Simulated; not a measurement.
Calculated ³³S nuclear quadrupole resonance for Al2S3O12

Cell: a computed structure from the Materials Project (it need not be an observed phase).

```xyz
34
Lattice="4.1356 2.3877 7.1581 -4.1356 2.3877 7.1581 0.0000 -4.7753 7.1581" Properties=species:S:1:pos:R:3 pbc="T T T"
Al    0.0000    0.0000    7.6074
Al    0.0000    0.0000   18.3446
Al    0.0000    0.0000   13.8670
Al    0.0000    0.0000    3.1298
S    -1.7434    2.3877   12.5267
S     2.9395    0.3160   12.5267
S    -1.1961   -2.7037   12.5267
S    -2.9395   -0.3160    8.9477
S     1.1961    2.7037    8.9477
S     1.7434   -2.3877    8.9477
O     1.5597    0.2550    6.5641
O    -0.5590   -1.4783    6.5641
O    -1.0007    1.2233    6.5641
O    -3.1349   -1.1644   10.1431
O     0.5590    3.2971   10.1431
O     2.5758   -2.1327   10.1431
O    -1.5597   -0.2550   14.9103
O     0.5590    1.4783   14.9103
O     1.0007   -1.2233   14.9103
O     3.1349    1.1644   11.3312
O    -0.5590   -3.2971   11.3312
O    -2.5758    2.1327   11.3312
O     0.9046   -1.1989    8.7554
O    -1.4905   -0.1839    8.7554
O     0.5860    1.3828    8.7554
O     3.5496   -1.0049   12.3344
O    -2.6450   -2.5716   12.3344
O    -0.9046    3.5765   12.3344
O    -0.9046    1.1989   12.7190
O     1.4905    0.1839   12.7190
O    -0.5860   -1.3828   12.7190
O    -3.5496    1.0049    9.1399
O     2.6450    2.5716    9.1399
O     0.9046   -3.5765    9.1399
```

Atom numbers follow the list; atoms alike are taken as one site, whose name carries the number of the first.

Level of theory: DFT, PBE, plane waves and PAW, scalar-relativistic, 420 eV cutoff, Γ-centred 4×4×4 k-points, Fermi–Dirac smearing 0.02 eV.

³³S: I = 3/2, Q = -69.40 mb (year-2017 value). Static lattice, zero field.

**Question.** At which frequencies do the ³³S NQR lines lie?

**Answer.** For I = 3/2 there is one line, ν = (|C_Q|/2)(1 + η²/3)^½.

| site | atoms | V_zz (10²¹ V/m²) | C_Q (MHz) | η | line frequencies (MHz) |
| --- | --- | --- | --- | --- | --- |
| S | 5, 6, 7, 8, 9, 10 | 1.93 | -3.24 | 0.26 | 1.64 |

The largest force is 0.4 eV/Å, so the atoms aren't at the calculated equilibrium and relaxing them would move these values.

Timing: the run behind this (34 atoms in its input) took 86 s on one thread of Intel Xeon Platinum 8259CL (Skylake/Cascade Lake). Launch command: `dft run input.yaml --threads 1 --pin off --max-ram 2560MiB --backend cpu --events-out ev --progress --plain --runs-dir out`. The host was shared, so the time is rough. The program was a development build.
